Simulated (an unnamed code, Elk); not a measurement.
## What spin–orbit coupling does to the bands of CdSe

```xyz
2
Lattice="0.0000 3.0703 3.0703 3.0703 0.0000 3.0703 3.0703 3.0703 0.0000" Properties=species:S:1:pos:R:3 pbc="T T T"
Cd    0.0000    0.0000    0.0000
Se    1.5351    1.5351    1.5351
```

Atom numbers follow the list: Cd1, Se2.

Structure from Materials Project entry mp-2691 (possibly hypothetical), not relaxed further.

Methods: DFT, PBE, all-electron APW+lo, Dirac cores, scalar-relativistic bands (Elk 11.2.3 with local patches); DFT, PBE, all-electron APW+lo, Dirac cores, scalar-relativistic bands with second-variational spin-orbit coupling (Elk 11.2.3 with local patches).

Numerical set-up: a Γ-centred 7×7×7 k mesh, Fermi–Dirac smearing of 0.0136 eV, R·Kmax = 8 on the mean sphere radius, lmax = 10, no spin polarisation; the unnamed code's LAPW agrees with Elk's plain run of this crystal within 0.15 eV in the gap (where the two part, Elk's levels and gaps are left out).

Levels between -8 and 5 eV, each run counted from its own valence-band top. Scalar levels are listed once for both spins; with the coupling every spinor state is counted. Levels near the edges of the range can cross them.

(1) At Γ (0.000, 0.000, 0.000) the scalar-relativistic levels are -7.83 (×3), -7.49 (×2), 0.00 (×3), 0.54. What are they with spin–orbit coupling?

(2) At K (-0.375, 0.000, 0.375) the scalar-relativistic levels are -7.68, -7.63, -7.55, -7.46, -7.07, -3.88, -2.39, -1.44, 3.72. What are they with spin–orbit coupling?

(3) At U (-0.375, -0.375, 0.250) the scalar-relativistic levels are -7.68, -7.63, -7.55, -7.46, -7.07, -3.88, -2.39, -1.44, 3.72. What are they with spin–orbit coupling?

(4) Without the coupling the gap is 0.54 eV, direct at Γ. And with it?

## Answers

(1) -7.72 (×2), -7.45 (×4), -0.35 (×2), 0.00 (×4), 0.42 (×2).

(2) -7.83, -7.52, -7.51, -7.41, -7.36, -7.12, -7.00, -4.06, -3.95, -2.56, -2.47, -1.55 (×2), 3.59, 3.60, 4.92.

(3) -7.83, -7.52, -7.51, -7.41, -7.36, -7.12, -7.00, -4.06, -3.95, -2.56, -2.47, -1.55 (×2), 3.59, 3.60, 4.92.

(4) 0.42 eV, direct at Γ.

Wall time with 2 atoms in the input: unnamed code, 41 s, on one thread of Arm Neoverse V1 or Arm Neoverse V2 (where recorded). Time covers all that its run computed. Some hosts were shared with other jobs. The unnamed code was a development build.
